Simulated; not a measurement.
A run of the program:

Contents of input.yaml:

```yaml
crystal:
  lattice:
    - [3.031, 0.0, 0.0]
    - [-1.5155, 2.6249229989, 0.0]
    - [0.0, 0.0, 3.2377]
  atoms:
    - { symbol: Ti, position: [0.670708, 0.353175, -0.007625] }
    - { symbol: O, position: [0.002135, -0.003948, 0.499658] }
hamiltonian:
  xc: pbesol
  pseudopotentials: { kind: paw }
kpoints:
  mp_grid: { grid: [10, 10, 8] }
scf:
  occupations: { method: fermi_dirac, width: 0.05 }
output:
  forces: true
  stress: true
  eigenvalues: true
```

Potentials or basis: built-in PAW.

The run is started by

```sh
$ dft run input.yaml --threads 2 --pin off --max-ram 5632MiB --backend cpu --events-out ev --progress --plain --runs-dir out
```

Hardware: 2 threads of Arm Neoverse V2, with other jobs on the host.

**Question.** Estimate the wall time of this run.

**Answer.** Run time: 4.8 s on 2 threads of Arm Neoverse V2, with other jobs on the host, peak memory 0.44 GiB. Counts: scf iterations 6, plane waves 503, k points 404, bands 13.
